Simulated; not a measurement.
# NaGa4: properties at the relaxed cell

The task here is to estimate one member of a computed series from the others.

Computed with an electronic-structure code (DFT PBE, scalar-relativistic, plane waves, PAW, unless a step's input says otherwise).

**The starting structure**

Symmetry: I4/mmm, No. 139, tetragonal system. The conventional cell has a = 4.273 Å, b = 4.273 Å, c = 11.336 Å, α = 90.00°, β = 90.00°, γ = 90.00°. Na (site symmetry 4/mmm) is surrounded by 16 Ga at 3.27 to 3.55 Å. Ga (site symmetry 4mm) has 5 Ga at 2.51 to 2.66 Å as nearest neighbours. Around Ga (site symmetry -4m2) lie 8 Ga at 2.66 to 3.02 Å.

As a file:

```cif
data_structure
_symmetry_space_group_name_H-M 'P 1'
_symmetry_Int_Tables_number 1
_cell_length_a 6.4231
_cell_length_b 6.4231
_cell_length_c 6.4231
_cell_angle_alpha 141.142
_cell_angle_beta 141.142
_cell_angle_gamma 56.124
_cell_volume 103.50
loop_
_atom_site_label
_atom_site_type_symbol
_atom_site_fract_x
_atom_site_fract_y
_atom_site_fract_z
_atom_site_occupancy
Na1 Na 0.00000 0.00000 0.00000 1
Ga1 Ga 0.38929 0.38929 0.00000 1
Ga2 Ga 0.61071 0.61071 0.00000 1
Ga3 Ga 0.75000 0.25000 0.50000 1
Ga4 Ga 0.25000 0.75000 0.50000 1
```

This cell was relaxed beforehand with the same method: volume 20.70 Å³/atom, gap on the mesh none (metal).

Set-up of the first run:

The input, input.yaml:

```yaml
crystal:
  lattice:
    - [-2.1365653121, 2.1365653121, 5.667980308]
    - [2.1365653121, -2.1365653121, 5.667980308]
    - [2.1365653121, 2.1365653121, -5.667980308]
  atoms:
    - { symbol: Na, position: [0.0, 0.0, 0.0] }
    - { symbol: Ga, position: [0.389288106, 0.389288106, 0.0] }
    - { symbol: Ga, position: [0.610711894, 0.610711894, 0.0] }
    - { symbol: Ga, position: [0.75, 0.25, 0.5] }
    - { symbol: Ga, position: [0.25, 0.75, 0.5] }
basis:
  ecutwfc: 500
kpoints:
  mp_grid: { grid: [12, 12, 12] }
  band_path:
    path:
      - [[0.0, 0.0, 0.0], [0.0, 0.0, 0.5], [0.25, 0.25, 0.25], [0.0, 0.5, 0.0], [0.0, 0.0, 0.0], [0.5, 0.5, -0.5], [0.2855235, 0.7144765, -0.2855235]]
      - [[-0.2855235, 0.2855235, 0.2855235], [0.0, 0.0, 0.0]]
      - [[0.0, 0.0, 0.5], [-0.07104699, 0.07104699, 0.5]]
      - [[0.5, 0.5, -0.07104699], [0.5, 0.5, -0.5]]
    npoints: 14
hamiltonian:
  xc: r2scan
scf:
  occupations: { method: gaussian, width: 0.1 }
output:
  forces: true
  stress: true
  eigenvalues: true
  populations: true
  dos: { projected: true, de: 0.02, nscf_kmesh: { grid: [18, 18, 18] } }
  bader: true
```

Steps of the session up to this table: The same geometry with r2SCAN; The same geometry with PBE with spin-orbit coupling; Level of theory: LDA.

One of the session's tables, all rows but one given; the rest of the session is left out.

| level | pressure (GPa) |
| --- | --- |
| PBE | 0.0 |
| r2SCAN | ? |
| PBE with spin-orbit coupling | 0.0 |
| LDA | -4.4 |

**Question.** Estimate the row for r2SCAN.

The run gave: pressure (GPa): -2.6. In the column «pressure (GPa)» it lies between LDA (-4.4) and PBE (0.0).

All at the geometry relaxed with the first.

Wall times with 5 atoms in the input, where recorded: LDA single point, 2.1 min; PBE cell relaxation, 2.5 min; PBE+D3(BJ) cell relaxation, 2.5 min; LDA cell relaxation, 3.1 min; r2SCAN single point, 3.7 min; PBE single point with spin-orbit coupling, 6.3 min. They ran on one thread (processor not recorded). The times give a sense of scale, and aren't a controlled comparison. The program was a development build.
